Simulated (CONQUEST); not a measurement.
## SnSeS under changes of volume

One of the cells (25.975 Å³/atom); the others are scaled copies at fixed shape and fractional positions:

```
Sn Se S
1.0
     3.76020    0.00000    0.00000
     0.00000    6.36403    0.00000
     0.00000    0.00000    6.51286
Sn Se S
2 2 2
Direct
  0.00000 0.00765 0.66667
  0.50000 0.00765 0.16667
  0.00000 0.75771 0.00000
  0.50000 0.75771 0.50000
  0.00000 0.23464 0.33333
  0.50000 0.23464 0.83333
```

The cell comes from a database or a generator and needn't be the stable form of this composition.

```yaml
Program: CONQUEST 1.3
Functional: PBE
Potentials_or_basis: PseudoDojo NC PBE, DZP, grid of 36 × 60 × 64 points
k_mesh: 7 × 4 × 4
Occupations: fermi-dirac, width 0.05 eV
Spin: no spin polarisation
```

```tsv
volume (Å³/atom)	energy over the lowest point (meV/atom)	pressure (GPa)	gap on the mesh (eV)	largest force (eV/Å)
24.417	65.69	8.4	1.09	1.174
24.936	41.77	6.5	1.05	0.921
25.456	23.66	4.7	1.02	0.679
25.975	11.03	3.1	0.98	0.483
26.495	?	?	?	?
27.015	0.00	0.4	0.91	0.111
27.534	0.33	-0.6	0.87	0.051
```

Question: What does the run at 26.495 Å³/atom give?

Answer: Energy over the lowest point 3.30 meV/atom; pressure 1.7 GPa; gap on the mesh 0.94 eV; largest force 0.280 eV/Å.

Worked out: A Birch-Murnaghan fit of order 3 (a polynomial in V^(-2/3)) to the other rows has its minimum at 27.21 Å³/atom with B0 = V·E''(V) = 60 GPa and B' = 4.8 at fixed shape and positions, which overstates the stiffness. It gives 3.34 meV/atom at 26.495 Å³/atom, against the run's 3.30, and -dE/dV = 1.7 GPa, against 1.7. A straight line through the other rows of the gap, of slope -1.81 eV per unit of ln V, gives 0.94 eV, against the run's 0.94.

Energies are extrapolated to zero smearing.

Caveats: spin-orbit coupling is left out, which moves the levels of the heavy elements; an odd mesh through Γ misses points on the zone boundary, where band edges often lie; this functional lacks dispersion, which binds the layers, so the pressure and a relaxed spacing across them are unreliable; the basis of atomic orbitals isn't converged, which shifts pressures, moduli and gaps; forces of over 1 eV/Å show positions far from the minimum, so gaps and moduli don't describe the material at rest (some runs).

Run times: 7 timed runs behind this (PBE equation of state) took 37 to 39 s of wall time each (median 38 s), on one thread of AMD EPYC 9R45 (Zen 5). Launch command: `Conquest`. The hosts were shared with other jobs.
